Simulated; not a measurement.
**AlN: experiment and calculation**

**The experiment to reproduce.**

A printed reference work, monograph reports, for a bulk crystal of AlN: lattice constant a 3.11197 ± 0.00002 Å.

From “Self-assembly of well-separated AlN nanowires directly on sputtered metallic TiN films”, 2019, arxiv:1910.07391, for a bulk crystal of AlN: lattice constant c 4.9808 Å.

“Structural and optical properties of self-assembled AlN nanowires grown on SiO2/Si substrates by molecular beam epitaxy”, 2024, arxiv:2402.00216 quotes, for a bulk crystal of AlN at 0 K: band gap 6.0343 eV (an exciton energy, a little under the gap).

The results are compared with them further down.

Theory: DFT r2SCAN, scalar-relativistic, plane waves, PAW.

Plane waves to 500 eV, a k mesh through Γ of 12×12×6 on the computed 4-atom cell and Gaussian smearing (0.02 eV); no spin polarisation.

Relaxed structure, symmetry kept:

```xyz
4
Lattice="3.1067 0.0000 0.0000 -1.5534 2.6905 0.0000 0.0000 0.0000 4.9785" Properties=species:S:1:pos:R:3 pbc="T T T"
Al    0.0000    1.7937   -0.0040
Al    1.5534    0.8968    2.4852
N     0.0000    1.7937    1.8958
N     1.5534    0.8968    4.3850
```

```json
{
  "Space group": "P6_3mc (No. 186)",
  "Volume per atom": "10.40 Å³",
  "Formation energy from the elements' standard states (uncorrected)": "-1.631 eV/atom",
  "Generalised Kohn–Sham band gap": "4.88 eV, direct at Γ",
  "Löwdin character of the top 1 eV of the valence band": "N 2p 91 %",
  "Löwdin character of the lowest 1 eV of the conduction band": "Al 3p 39 %, N 2s 27 %, Al 3s 17 %, unprojected 10 %",
  "Electron masses at the edge by Cartesian direction of the standard setting (m_e; degenerate bands sorted by energy; no spin-orbit coupling)": "x: 0.31; y: 0.31; z: 0.30",
  "Hole masses at the edge by Cartesian direction of the standard setting (m_e; degenerate bands sorted by energy; no spin-orbit coupling)": "x: 4.4; y: 4.4; z: 0.25",
  "Bulk modulus": "210 GPa",
  "Its pressure derivative": "3.8",
  "Bader charges (e)": "Al (2 in the cell) 2.49, N (2 in the cell) -2.49"
}
```

Measured lattice constant a of AlN: 3.11197 Å (a printed reference work, monograph). This calculation gives 3.107 Å (-0.2 %). Against the measured lattice constant c of AlN, 4.9808 Å (quoted in the paper above), the calculated 4.978 Å is off by 0.0 %. The calculation is for 0 K without zero-point motion. Measured band gap of AlN: 6.0343 eV (an exciton energy, a little under the gap; 0 K; quoted in the paper above). This calculation gives 4.88 eV (-1.15 eV). 2 values of this kind are on record (6.034 to 6.0343 eV); this one was drawn at random. Kohn–Sham gaps of semilocal functionals fall short of measured ones as a rule.

Run times: 13 of the runs behind this needed 4.1 to 92 s of wall time each (median 23 s), on one thread of AMD EPYC 9R45 (Zen 5) or Intel Xeon Platinum 8259CL (Skylake/Cascade Lake), where recorded. Among them: r2SCAN fixed-volume relaxation (7 runs), 10 to 34 s each; r2SCAN cell relaxation, 39 s; r2SCAN single point, 92 s. Launch command of the longest: `dft run input.yaml --threads 1 --pin off --max-ram 2560MiB --backend cpu --events-out ev --progress --plain --runs-dir out`. The times give a sense of scale, and aren't a controlled comparison. Some hosts were shared, and the program was a development build.
